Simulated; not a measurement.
## AlGaN2: strain energy, fitted

AlGaN2, P-4m2, a = 3.168 Å, c = 4.463 Å. The structure is a Materials Project entry; whether it is the stable form wasn't checked. The program: PBE, PAW, 420 eV, Γ-centred 8×8×6 mesh on 4 atoms, Gaussian smearing 0.02 eV; no spin polarisation. Series: biaxial strain in the a-b plane, c and atoms relaxed; x is the strain in per cent. y is the free energy over the unstrained cell, V0 = 11.200 Å³/atom.

```
x (%) y (meV/atom)
 -6.0             ?
 -4.0         32.47
 -2.0          7.71
  0.0          0.00
  2.0          6.93
  4.0         26.36
  6.0         56.51
```

Question: Fit y = c2 x² + c3 x³ to the other rows, turn c2 into a modulus, and predict the missing energy.

Answer: Least squares on the rows shown. y = 1.8428 x² − 0.045849 x³. In eV per unit strain² c2 is 18.43; M is the biaxial modulus (E = M V0 ε²): 18.43 × 160.2 / (11.200) = 264 GPa. At x = -6.0 the fit asked for gives 76.24 meV/atom. The run gave 76.94 meV/atom, so the fit is 0.70 meV/atom too low, 0.91 % of the span of the series, against an rms of 0.10 meV/atom on the fitted rows. The row lies outside the fitted range. With a term in x⁴ added, a fit to the same known rows predicts 77.13 meV/atom, so most of the miss is curvature that the known rows already hold.

Cost: 14 of the runs behind this (inputs of 4 atoms) took 2 to 32 s of wall time each (median 10 s), on one thread of Arm Neoverse V2 or Intel Xeon 6975P-C (Granite Rapids). For example: PBE single point, 2 s; PBE cell relaxation (6 runs), 26 to 32 s each. This isn't a like-for-like benchmark. The hosts were shared, and the program was a development build.
